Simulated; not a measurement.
Crystal: YSb.

```
CELL_PARAMETERS angstrom
0.00000 3.09500 3.09500
3.09500 0.00000 3.09500
3.09500 3.09500 0.00000
ATOMIC_POSITIONS crystal
Sb 0.00000 0.00000 0.00000
Y 0.50000 0.50000 0.50000
```

| Item | Value |
| --- | --- |
| Program | unnamed code |
| Task | relaxation of cell and atoms |
| Functional | PBE |
| Dispersion | D3(BJ)-ATM |
| Potentials or basis | built-in PAW |
| Cutoff | 420 eV (not typed: the program's choice for these potentials) |
| k mesh | 8 × 8 × 8 |
| Occupations | fermi-dirac, width 0.05 eV |
| Spin | no spin polarisation |

At the start: volume 29.65 Å³/atom.

Q: Where does the relaxation end?

A: It ends after 5 steps and the volume is 28.86 Å³/atom (-2.7 %); space group Fm-3m (No. 225, to 0.05 Å).

The path:
```tsv
step	energy change (eV)	largest force (eV/Å)	volume (Å³)
1	0.0000	0.0000	59.29
2	-0.0034	0.0000	56.50
3	-0.0086	0.0000	57.76
4	-0.0086	0.0000	57.71
5	-0.0084	0.0000	57.71
```

Final structure:
```yaml
crystal:
  lattice:
    - [0.00000, 3.06722, 3.06722]
    - [3.06722, 0.00000, 3.06722]
    - [3.06722, 3.06722, 0.00000]
  atoms:
    - { symbol: Sb, position: [0.00000, 0.00000, 0.00000] }
    - { symbol: Y, position: [0.50000, 0.50000, 0.50000] }
```

Caveat: the plane-wave basis is chosen anew once the cell has moved, so the energies of steps on either side of that aren't comparable; pairwise dispersion overbinds metals, which lowers pressure and volume.

Timing: a run of the calculation behind this (2 atoms in its input) needed 5.3 s (wall time) on 2 threads of Arm Neoverse V1, with a peak memory of 0.35 GiB. Launch command: `dft run input.yaml --threads 2 --pin off --max-ram 5632MiB --backend cpu --events-out ev --progress --plain --runs-dir out`. The host was shared with other jobs. The program was a development build.
